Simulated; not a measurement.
Run this with the program's Python interface and show what comes out.

Contents of `li2hfo3_li2hfo3_c2_m.vasp`:
```text
Li2HfO3
1.0
   4.82064523   -2.09637432    0.00000000
   4.82064523    2.09637432    0.00000000
  -0.06917745    0.00000000    3.20720705
Li Hf O
2 1 3
Direct
   0.65668828    0.65668828    0.50719207
   0.34331172    0.34331172    0.49280793
   0.00000000    0.00000000    0.00000000
   0.85975771    0.85975771    0.49066989
   0.50000000    0.50000000    0.00000000
   0.14024229    0.14024229    0.50933011
```

The script reads `li2hfo3_li2o_fm_3m.extxyz`:
```text
3
Lattice="0.0 2.305 2.305 2.305 0.0 2.305 2.305 2.305 0.0" Properties=species:S:1:pos:R:3 pbc="T T T"
Li    1.15250000    1.15250000    1.15250000
Li    3.45750000    3.45750000    3.45750000
O     0.00000000    0.00000000    0.00000000
```

Contents of `li2hfo3_hfo2_fm_3m.extxyz`:
```text
3
Lattice="0.0 2.5575 2.5575 2.5575 0.0 2.5575 2.5575 2.5575 0.0" Properties=species:S:1:pos:R:3 pbc="T T T"
Hf    0.00000000    0.00000000    0.00000000
O     1.27875000    1.27875000    1.27875000
O     3.83625000    3.83625000    3.83625000
```

`li2hfo3.py`:
```python
"""Reaction energy of Li2HfO3 from Li2O and HfO2, at the given cells."""

from collections import Counter
import warnings

import dft as az
from ase.io import read
import numpy as np
from pymatgen.analysis.reaction_calculator import ComputedReaction
from pymatgen.entries.computed_entries import ComputedEntry


def compute(name, crystal):
    calc = (
        crystal.calculation()
        .functional("r2scan")
        .basis(37 * az.Ry)
        .accuracy("low")
        .scf(tolerance=1e-09, self_checks="low")
        .kpoints(spacing=0.4)
        .occupations("fixed")
        .stress()
    )
    return calc.run(threads=1)


def counts(outcome):
    return Counter(site.symbol for site in outcome.lattice.sites)


def volume_per_atom(outcome):
    return abs(np.linalg.det(outcome.lattice.cell_ang)) / len(outcome.lattice.sites)

warnings.simplefilter("ignore", az.DeckWarning)

phases = {}
atoms = read("li2hfo3_li2hfo3_c2_m.vasp", format="vasp")
li2hfo3_c2_m = az.Crystal.from_ase(atoms)
phases["Li2HfO3 C2/m"] = li2hfo3_c2_m
li2o_fm_3m = az.Crystal.from_extxyz("li2hfo3_li2o_fm_3m.extxyz")
phases["Li2O Fm-3m"] = li2o_fm_3m
hfo2_fm_3m = az.Crystal.from_extxyz("li2hfo3_hfo2_fm_3m.extxyz")
phases["HfO2 Fm-3m"] = hfo2_fm_3m

done = {}
for name, crystal in phases.items():
    done[name] = compute(name, crystal)
    print(f"{name}: {done[name].report['free_energy_ev']:.4f} eV, {len(done[name].lattice.sites)} atoms")

entry = {name: ComputedEntry(dict(counts(o)), o.report["free_energy_ev"]) for name, o in done.items()}
reaction = ComputedReaction([entry["Li2O Fm-3m"], entry["HfO2 Fm-3m"]], [entry["Li2HfO3 C2/m"]])
reaction.normalize_to(entry["Li2HfO3 C2/m"].composition.reduced_composition)
print(reaction)
print("energy per formula unit of the product:", round(reaction.calculated_reaction_energy, 4), "eV")
for name, o in done.items():
    print(f"  {name:18s} {volume_per_atom(o):7.3f} A^3/atom")
```

```console
$ python li2hfo3.py
Li2HfO3 C2/m: -17859.2811 eV, 6 atoms
Li2O Fm-3m: -982.1932 eV, 3 atoms
HfO2 Fm-3m: -16876.1611 eV, 3 atoms
Li2O + HfO2 -> Li2HfO3
energy per formula unit of the product: -0.9268 eV
  Li2HfO3 C2/m        10.804 A^3/atom
  Li2O Fm-3m           8.164 A^3/atom
  HfO2 Fm-3m          11.152 A^3/atom
```

What to keep in mind:
- These settings explore the input space; cutoff and mesh may be short of convergence.
- No spin polarisation was allowed.
- The program warned that this SCF threshold is loose for forces or stresses.
- Spin-orbit coupling, which matters for elements this heavy, is left out.
- The cells come from databases of deposited and of computed structures, and not all need be stable phases.
- The reactants and the product are the structures named, not necessarily the lowest of each compound, so sign and change of volume hang on that choice. A semilocal functional's error on such energies is often 0.05 to 0.1 eV an atom, and 0.1 to 0.3 eV against gases such as O2 or F2.
- The script silences the warnings on its input, which a real study should read.
- Run time: 18 s on 1 thread of Arm Neoverse V1, with other jobs on the host, peak memory 0.65 GiB.

(Lines on the test bed's own set-up are left out of the output.)
